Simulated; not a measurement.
**Run times of several calculations on SrZn₂N₂**

Cell: 15 atoms, space group C2/m, a = 6.109 Å, b = 6.109 Å, c = 6.324 Å, α = 90.01°, β = 90.01°, γ = 116.81°.

All runs are DFT with the program on 1 thread of Arm Neoverse V1 (aarch64; 8 cores open to the job, memory cap 3.0 GiB, no GPU), a shared host.

(1) Rank the runs by wall time, shortest first.
A. single point, PBE with spin–orbit coupling, 420 eV, 5×5×5 k-points, smearing 0.02 eV
B. single point, PBE, 420 eV, 5×5×5 k-points, smearing 0.02 eV
C. single point, r2SCAN, 500 eV, 5×5×5 k-points, smearing 0.02 eV

Answers

(1) B (81 s, 0.78 GiB), C (2.4 min, 1.2 GiB), A (15 min, 2.1 GiB).
